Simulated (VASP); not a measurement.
EuFe2As2:

```
Eu Fe As
1.0
    -1.95310    1.95310    6.06235
     1.95310   -1.95310    6.06235
     1.95310    1.95310   -6.06235
Eu Fe As
1 2 2
Direct
  0.00000 0.00000 0.00000
  0.25000 0.75000 0.50000
  0.75000 0.25000 0.50000
  0.36250 0.36250 0.00000
  0.63750 0.63750 0.00000
```

Base run:

```yaml
Program: VASP 6.6.1
Functional: PBEsol
Potentials_or_basis: VASP PAW PBE potentials, release 64 (Eu, Fe_sv, As_d)
Cutoff: 600 eV
k_mesh: 12 × 12 × 12
Occupations: fermi-dirac, width 0.05 eV
Spin: collinear spin, ferromagnetic start
Starting_moments: "[7.0, 2.5, 2.5, 0.0, 0.0] μB"
Hubbard_terms: Eu f U = 6.0 eV
```

Its results: band gap on the k mesh none (metal or under the smearing width); pressure -9.9 GPa; net moment 8.40 μB per cell; site moments Eu +6.74; Fe +0.66; As -0.07 μB; largest force 1.216 eV/Å.

**Question.** The run is repeated on the same cell with these changes: potentials or basis from VASP PAW PBE potentials, release 64 (Eu, Fe_sv, As_d) to VASP PAW PBE potentials, release 64 (Eu, Fe, As); cutoff from 600 eV to 500 eV; valence electrons from 79 to 43. What comes out?

**Answer.** Band gap on the k mesh none (metal or under the smearing width); pressure -8.9 GPa; net moment 8.37 μB per cell; site moments Eu +6.74; Fe +0.67; As -0.05 μB; largest force 1.181 eV/Å.

Caveats: the PAW data sets were made with another functional, which shifts forces and pressure a little; spin-orbit coupling is left out, which moves the levels of the heavy elements; only a ferromagnetic start was run, and an antiferromagnetic order may lie lower in energy.

Run times: of two timed runs behind this (inputs of 5 atoms), the shorter took 51 min of wall time and the longer 98 min, on one MPI rank of Intel Xeon 6975P-C (Granite Rapids). Launch command: `mpirun -np 1 vasp_std > vasp.out`. The hosts were shared with other jobs.
